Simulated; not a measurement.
# InP (F-43m): notebook, part 2 of 2

The steps go on from the part before.

## Step 4: Single point, SVWN5, 23.66 Å³/atom (volume scaled by 0.94)

input.yaml reads:

```yaml
crystal:
  lattice:
    - [0.0, 2.8706770916, 2.8706770916]
    - [2.8706770916, 0.0, 2.8706770916]
    - [2.8706770916, 2.8706770916, 0.0]
  atoms:
    - { symbol: In, position: [0.0, 0.0, 0.0] }
    - { symbol: P, position: [0.75, 0.75, 0.75] }
hamiltonian:
  xc: { exchange: slater, correlation: vwn5 }
  pseudopotentials: { kind: paw }
kpoints:
  mp_grid: { grid: [8, 8, 8] }
scf:
  occupations: { method: fermi_dirac, width: 0.05 }
output:
  forces: true
  stress: true
  eigenvalues: true
  write_density: true
  write_potential: true
  elf: true
  volumetric_format: npy
```

Started as:

```console
> dft run input.yaml --threads 2 --pin off --max-ram 5120MiB --backend cpu --events-out ev --progress --plain --runs-dir out
```

It took 1.5 s on 2 threads of Arm Neoverse V1, shared host; peak memory 0.3 GiB.

Results (log left out):

| Property | Result |
| --- | --- |
| Free energy | -6184.2213 eV |
| Pressure | 3.4 GPa |
| Band gap on the k mesh | 0.82 eV, direct |

Caveat: spin-orbit coupling is left out, which moves the levels of the heavy elements; the PAW data sets come from PBE, with cores solved anew for the run's functional, which leaves a small shift of forces and pressure.

## Step 5: Single point, SVWN5, 24.16 Å³/atom (volume scaled by 0.96)

input.yaml reads:

```yaml
crystal:
  lattice:
    - [0.0, 2.8908937935, 2.8908937935]
    - [2.8908937935, 0.0, 2.8908937935]
    - [2.8908937935, 2.8908937935, 0.0]
  atoms:
    - { symbol: In, position: [0.0, 0.0, 0.0] }
    - { symbol: P, position: [0.75, 0.75, 0.75] }
hamiltonian:
  xc: { exchange: slater, correlation: vwn5 }
  pseudopotentials: { kind: paw }
kpoints:
  mp_grid: { grid: [8, 8, 8] }
scf:
  occupations: { method: fermi_dirac, width: 0.05 }
output:
  forces: true
  stress: true
  eigenvalues: true
```

Started as:

```console
> dft run input.yaml --threads 2 --pin off --max-ram 5120MiB --backend cpu --events-out ev --progress --plain --runs-dir out
```

Wall time 1.1 s (2 threads of Arm Neoverse V1, shared host); peak memory 0.3 GiB.

The run converged. Its results:

* Free energy: -6184.2374 eV
* Pressure: 1.7 GPa
* Band gap on the k mesh: 0.70 eV, direct

Caveat: spin-orbit coupling is left out, which moves the levels of the heavy elements; the PAW data sets come from PBE, with cores solved anew for the run's functional, which leaves a small shift of forces and pressure.

## Step 6: Single point, SVWN5, 24.66 Å³/atom (volume scaled by 0.98)

Edit input.yaml of step 5 so:

```diff
@@ -2,5 +2,5 @@
   lattice:
-    - [0.0, 2.8908937935, 2.8908937935]
-    - [2.8908937935, 0.0, 2.8908937935]
-    - [2.8908937935, 2.8908937935, 0.0]
+    - [0.0, 2.9108316221, 2.9108316221]
+    - [2.9108316221, 0.0, 2.9108316221]
+    - [2.9108316221, 2.9108316221, 0.0]
   atoms:
```

Potentials or basis: built-in PAW.

Started as:

```console
> dft run input.yaml --threads 2 --pin off --max-ram 5120MiB --backend cpu --events-out ev --progress --plain --runs-dir out
```

Wall time 1.1 s (2 threads of Arm Neoverse V1, shared host); peak memory 0.3 GiB.

Results (log left out):

```
Free energy            : -6184.2430 eV
Pressure               : 0.1 GPa
Band gap on the k mesh : 0.59 eV, direct
```

Caveat: spin-orbit coupling is left out, which moves the levels of the heavy elements; the PAW data sets come from PBE, with cores solved anew for the run's functional, which leaves a small shift of forces and pressure.

## Step 7: Single point, SVWN5, 25.17 Å³/atom

Edit input.yaml of step 6 so:

```diff
@@ -2,5 +2,5 @@
   lattice:
-    - [0.0, 2.9108316221, 2.9108316221]
-    - [2.9108316221, 0.0, 2.9108316221]
-    - [2.9108316221, 2.9108316221, 0.0]
+    - [0.0, 2.9305, 2.9305]
+    - [2.9305, 0.0, 2.9305]
+    - [2.9305, 2.9305, 0.0]
   atoms:
```

Started as:

```console
> dft run input.yaml --threads 2 --pin off --max-ram 5120MiB --backend cpu --events-out ev --progress --plain --runs-dir out
```

Run time: 1.1 s. Hardware: 2 threads of Arm Neoverse V1, shared host; peak memory 0.3 GiB.

It converged, with:

```yaml
Free_energy: -6184.2394 eV
Pressure: -1.3 GPa
Band_gap_on_the_k_mesh: 0.48 eV, direct
```

Caveat: spin-orbit coupling is left out, which moves the levels of the heavy elements; the PAW data sets come from PBE, with cores solved anew for the run's functional, which leaves a small shift of forces and pressure.

## Step 8: Single point, SVWN5, 25.67 Å³/atom (volume scaled by 1.02)

Edit input.yaml of step 7 so:

```diff
@@ -2,5 +2,5 @@
   lattice:
-    - [0.0, 2.9305, 2.9305]
-    - [2.9305, 0.0, 2.9305]
-    - [2.9305, 2.9305, 0.0]
+    - [0.0, 2.9499078504, 2.9499078504]
+    - [2.9499078504, 0.0, 2.9499078504]
+    - [2.9499078504, 2.9499078504, 0.0]
   atoms:
```

Started as:

```console
> dft run input.yaml --threads 2 --pin off --max-ram 5120MiB --backend cpu --events-out ev --progress --plain --runs-dir out
```

Run time: 1.1 s. Hardware: 2 threads of Arm Neoverse V1, shared host; peak memory 0.3 GiB.

It converged, with:

* Free energy: -6184.2276 eV
* Pressure: -2.5 GPa
* Band gap on the k mesh: 0.37 eV, direct

Caveat: spin-orbit coupling is left out, which moves the levels of the heavy elements; the PAW data sets come from PBE, with cores solved anew for the run's functional, which leaves a small shift of forces and pressure.

## Step 9: Single point, SVWN5, 26.17 Å³/atom (volume scaled by 1.04)

Edit input.yaml of step 8 so:

```diff
@@ -2,5 +2,5 @@
   lattice:
-    - [0.0, 2.9499078504, 2.9499078504]
-    - [2.9499078504, 0.0, 2.9499078504]
-    - [2.9499078504, 2.9499078504, 0.0]
+    - [0.0, 2.9690636329, 2.9690636329]
+    - [2.9690636329, 0.0, 2.9690636329]
+    - [2.9690636329, 2.9690636329, 0.0]
   atoms:
```

Potentials or basis: built-in PAW.

Started as:

```console
> dft run input.yaml --threads 2 --pin off --max-ram 5120MiB --backend cpu --events-out ev --progress --plain --runs-dir out
```

It took 1.2 s on 2 threads of Arm Neoverse V1, shared host; peak memory 0.3 GiB.

The run converged. Its results:

```
Free energy            : -6184.2084 eV
Pressure               : -3.6 GPa
Band gap on the k mesh : 0.27 eV, direct
```

Caveat: spin-orbit coupling is left out, which moves the levels of the heavy elements; the PAW data sets come from PBE, with cores solved anew for the run's functional, which leaves a small shift of forces and pressure.

## Step 10: Single point, SVWN5, 26.68 Å³/atom (volume scaled by 1.06)

Edit input.yaml of step 9 so:

```diff
@@ -2,5 +2,5 @@
   lattice:
-    - [0.0, 2.9690636329, 2.9690636329]
-    - [2.9690636329, 0.0, 2.9690636329]
-    - [2.9690636329, 2.9690636329, 0.0]
+    - [0.0, 2.9879753761, 2.9879753761]
+    - [2.9879753761, 0.0, 2.9879753761]
+    - [2.9879753761, 2.9879753761, 0.0]
   atoms:
```

Started as:

```console
> dft run input.yaml --threads 2 --pin off --max-ram 5120MiB --backend cpu --events-out ev --progress --plain --runs-dir out
```

Wall time 1.2 s (2 threads of Arm Neoverse V1, shared host); peak memory 0.3 GiB.

The run converged. Its results:

```yaml
Free_energy: -6184.1828 eV
Pressure: -4.6 GPa
Band_gap_on_the_k_mesh: 0.17 eV, direct
```

Caveat: spin-orbit coupling is left out, which moves the levels of the heavy elements; the PAW data sets come from PBE, with cores solved anew for the run's functional, which leaves a small shift of forces and pressure.

## Step 11: Equation of state, SVWN5

No new run: the results of the series are fitted here.

What came out:

```
Equilibrium volume                      : 24.71 Å³/atom
Bulk modulus                            : 71 GPa
Pressure derivative of the bulk modulus : 4.7
```

Energy against volume, from the lowest point:
```tsv
volume (Å³/atom)	energy (meV/atom)
23.657	10.84
24.160	2.82
24.663	0.00
25.167	1.80
25.670	7.71
26.173	17.29
26.677	30.11
```

## Step 12: Summary

| task | level | spin | cutoff (eV) | points for each segment of the path | gap on the mesh (eV) | pressure (GPa) |
| --- | --- | --- | --- | --- | --- | --- |
| band structure | r2SCAN | off | 500 | 14 | 1.16 | 1.7 |
| band structure | r2SCAN | SOC, no magnetisation | 500 | 14 | 1.14 | 1.6 |
| equation of state | SVWN5 | off | 420 | - | - | - |

Alike in all rows: potentials or basis built-in PAW; cell as given; k mesh 8 × 8 × 8; smearing fermi-dirac 0.05 eV.

Caveats: the PAW data sets come from PBE, with cores solved anew for the run's functional, which leaves a small shift of forces and pressure (some runs); spin-orbit coupling is left out, which moves the levels of the heavy elements (some runs).

Absolute energies hang on the potentials; compare differences alone.

## Step 13: Comparison with measurements

Step 2. A measured gap of InP is 1.4236 eV (direct; 1.6 K; a printed reference work, data compilation); the calculated 1.16 eV misses it by -0.26 eV. Spin-orbit coupling on In is left out. The value is that of r2SCAN, without temperature or zero-point motion.

Step 3. A measured gap of InP is 1.4236 eV (direct; 1.6 K; a printed reference work, data compilation); the calculated 1.14 eV misses it by -0.29 eV. The value is that of r2SCAN, without temperature or zero-point motion.

Step 11. A measured bulk modulus of InP is 71 GPa (a printed reference work, data compilation); the calculated 71 GPa misses it by +0.5 %. The fit is for a static lattice scaled at fixed shape and fixed fractional positions.
